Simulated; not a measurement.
**Bi2Pd (C2/m): other levels of theory at one geometry**

The task here is to estimate one member of a computed series from the others.

Program: an electronic-structure code. Level of theory: DFT at several levels, plane waves, PAW. These are calculated values, not measurements.

1 further run of the same task is left out (it didn't finish). Runs told in other sessions of the task aren't counted.

## The starting structure

The structure is monoclinic, space group C2/m (No. 12). Conventional cell: a = 12.931 Å, b = 4.332 Å, c = 5.765 Å, α = 90.00°, β = 103.32°, γ = 90.00°. Around Bi (site symmetry m) lie 4 Pd at 2.88 to 3.09 Å. Bi (site symmetry m) is surrounded by 3 Pd at 2.88 to 2.99 Å. Around Pd (site symmetry m) lie 2 Pd at 2.88 Å and 7 Bi at 2.88 to 3.09 Å.

Structure file:

```
Bi Pd
1.0
     6.46546   -2.16610   -0.04356
     6.46546    2.16610   -0.04356
    -1.29015    0.00000    5.61847
Bi Pd
4 2
Direct
  0.15919 0.15919 0.31568
  0.84081 0.84081 0.68432
  0.57304 0.57304 0.79394
  0.42696 0.42696 0.20606
  0.22333 0.22333 0.83209
  0.77667 0.77667 0.16791
```

An earlier run at PBE left this cell at 26.188 Å³/atom and -0.01 GPa (8×8×6 mesh), no gap.

Levels to run: PBE+SOC; r²SCAN; PBEsol; LDA; HSE06. Hardware: 4 threads of AMD EPYC 7R43 (Zen 3), shared host.

The first run:

File input.yaml:

```yaml
crystal:
  lattice:
    - [6.4654562382, -2.1661023962, -0.043564818]
    - [6.4654562382, 2.1661023962, -0.043564818]
    - [-1.2901527564, 0.0, 5.6184686208]
  atoms:
    - { symbol: Bi, position: [0.159187777, 0.159187777, 0.3156806203] }
    - { symbol: Bi, position: [0.840812223, 0.840812223, 0.6843193797] }
    - { symbol: Bi, position: [0.5730361018, 0.5730361018, 0.7939420359] }
    - { symbol: Bi, position: [0.4269638982, 0.4269638982, 0.2060579641] }
    - { symbol: Pd, position: [0.223334527, 0.223334527, 0.8320856339] }
    - { symbol: Pd, position: [0.776665473, 0.776665473, 0.1679143661] }
basis:
  ecutwfc: 420
  ecutrho_ratio: 4
kpoints:
  mp_grid: { grid: [8, 8, 6] }
hamiltonian:
  xc: pbe
scf:
  occupations: { method: gaussian, width: 0.05 }
output:
  forces: true
  stress: true
  eigenvalues: true
  populations: true
  dos: { projected: true, de: 0.02 }
  write_density: true
  write_potential: true
  elf: true
  volumetric_format: npy
magnetization:
  noncollinear: true
  spin_orbit: true
```

Launch:

```bash
$ dft run input.yaml --threads 4 --pin off --max-ram 7168MiB --backend cpu --events-out ev --progress --plain --runs-dir out
```

Steps of the session up to this table: PBE+SOC; r²SCAN; PBEsol; LDA; HSE06.

One of the session's tables, all rows but one given; the rest of the session is left out.

| level | pressure (GPa) |
| --- | --- |
| PBE | 0.0 |
| LDA | ? |
| PBEsol | -3.9 |
| PBE+SOC | 0.9 |
| r²SCAN | -1.8 |
| HSE06 | -2.9 |

Estimate the missing values for LDA.

As computed: pressure (GPa): -6.0. In the column «pressure (GPa)» it is the lowest.

The pressure runs from -6.0 GPa (LDA) to 0.9 GPa (PBE+SOC); a negative pressure means that level wants a smaller cell, a positive one a larger cell. Total energies of different levels have different zeros and can't be compared.

Caveats from the session: Warnings in the runs' records: stress scf threshold loose, stress exchange threshold loose, filled band counts differ across k points.

Wall-clock times with 6 atoms in the input: LDA single point, 18 s; PBEsol single point, 18 s; r2SCAN single point, 46 s; PBE single point, 1.8 min; PBE single point with spin-orbit coupling, 2.8 min; HSE06 single point, 5.6 min. They ran on 4 threads of AMD EPYC 7R43 (Zen 3). Each time covers all that its run computed. The machines were shared with other jobs. The program was a development build.
